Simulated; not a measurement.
## Straining TlI

Method: DFT LDA, scalar-relativistic, plane waves, PAW. Run with 420 eV cutoff, 8×8×8 k-mesh, Gaussian smearing of 0.02 eV, no spin polarisation.

Starting point, cell and atoms relaxed:

```
Tl I
1.0
     4.06380    0.00000    0.00000
     0.00000    4.06380    0.00000
     0.00000    0.00000    4.06380
Tl I
1 1
Direct
  0.00000 0.00000 0.00000
  0.50000 0.50000 0.50000
```

Deformation: c alone is stretched, the rest of the cell is held and the atoms relax, all within the symmetry that the strain leaves. Energies are extrapolated to zero smearing. Stress is positive in compression, on the Cartesian axes of the cell above. Gaps are Kohn–Sham gaps over the whole zone.

Spin-orbit coupling is left out, which matters for the bands and energies of heavy elements.

Strains computed: -6.0, -4.0, -2.0, +2.0, +4.0, +6.0 %.

(1) At which strain does the energy stand 19.6 meV/atom over the relaxed crystal with σxx = 1.38, σyy = 1.38, σzz = 3.37 GPa?

## Answers

(1) -6.0 %. The gap there is 0.51 eV against 1.09 unstrained.

Time and hardware: 14 of the runs behind this (inputs of 2 atoms) needed 3.2 to 12 s of wall time each (median 8.3 s), on one thread of Arm Neoverse V1. The hosts were shared with other jobs. The program was a development build.
